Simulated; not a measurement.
## Ge3N4: field gradients at two levels of theory

Cell: a COD entry, whose atoms a relaxation with PBE at fixed cell left in place.

Space group I-43d (No. 220); a = 6.8652 Å.

```
site  Wyckoff  site symmetry       x       y       z
  Ge      12b           -4..  0.3750  0.5000  0.7500
   N      16c            .3.  0.2776  0.2776  0.2776
```

One atom of each set is listed; the run and its k-mesh use a cell of 14 atoms with edges of 5.95, 5.95, 5.95 Å.

First run. All values are calculated (DFT, PBE, plane waves and PAW, scalar-relativistic, 420 eV cutoff, Γ-centred 6×6×6 k-points, Fermi–Dirac smearing 0.02 eV), not measured.

| site | V_zz (10²¹ V/m²) | η |
| --- | --- | --- |
| Ge | 0.11 | 0.00 |
| N | -8.73 | 0.00 |

Second run. The same atoms and settings, except that the functional is LDA.

Problem. What does the second run give?

Solution. 

| site | V_zz | η | change of V_zz |
| --- | --- | --- | --- |
| Ge | 0.082 | 0.00 | -0.02 |
| N | -8.64 | 0.00 | +0.09 |

The largest change of V_zz is on N, from -8.73 to -8.64. In per cent, |V_zz| changes by -1 on N (all sites that start above 0.5).

For the second run: At this cell the LDA pressure is -9 GPa, so with LDA the cell would shrink if it were relaxed.

Run times: of two timed runs behind this (inputs of 14 atoms), the shorter took 8.6 s of wall time and the longer 14 s, on 4 threads of Arm Neoverse V1. Launch command: `dft run input.yaml --threads 4 --pin off --max-ram 8192MiB --backend cpu --events-out ev --progress --plain --runs-dir out`. The hosts were shared with other jobs. The program was a development build.
